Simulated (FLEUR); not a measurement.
Runs of FLEUR MaX-R8.1 (later development tree) on SiC (Moissanite 3C). The structure is cubic, space group F-43m (No. 216). Conventional cell: a = 4.358 Å, b = 4.358 Å, c = 4.358 Å, α = 90.00°, β = 90.00°, γ = 90.00°. Si (site symmetry -43m) has 4 C at 1.89 Å as nearest neighbours. C (site symmetry -43m) is surrounded by 4 Si at 1.89 Å. 

```csv
task,level,gmax,muffin-tin radii,max iterations,mixing factor,mixer,kmax,gap on the mesh (eV),V0 of scaled cells (Å³/atom),B0 (GPa)
band structure,LDA,17.2 1/bohr,"Si 1.77, C 1.53 bohr",60,0.05,Anderson,5.54 1/bohr,1.32,-,-
equation of state,SCAN,17.7 1/bohr,"Si 1.72, C 1.49 bohr",-,-,-,5.7 1/bohr,-,10.32,226
band structure,SCAN,17.2 1/bohr,"Si 1.77, C 1.53 bohr",60,0.05,Anderson,5.54 1/bohr,(b),-,-
equation of state,LDA,17.7 1/bohr,"Si 1.72, C 1.49 bohr",-,-,-,5.7 1/bohr,-,(a),230
```

Alike in all rows: potentials or basis all-electron, FLAPW; no spin polarisation; cell as given; k mesh 10 × 10 × 10; smearing fermi-dirac 0.05 eV.

Task: Fill in the values left out.

Result: (a) 10.13; (b) 1.70.

Caveats: the meta-GGA is that of a development version, with a GGA for the radial functions and cores and without core tails (some runs).

Wall time of the runs with 2 atoms in the input, where recorded: LDA band structure, 76 s; SCAN band structure, 1.7 min. They ran on one thread of Arm Neoverse V1. Launch command: `inpgen -f crystal.txt -profile fastHighL; fleur_MPI; fleur_MPI (bands)`. The times give a sense of scale, and aren't a controlled comparison. The hosts were shared, so the times are rough.
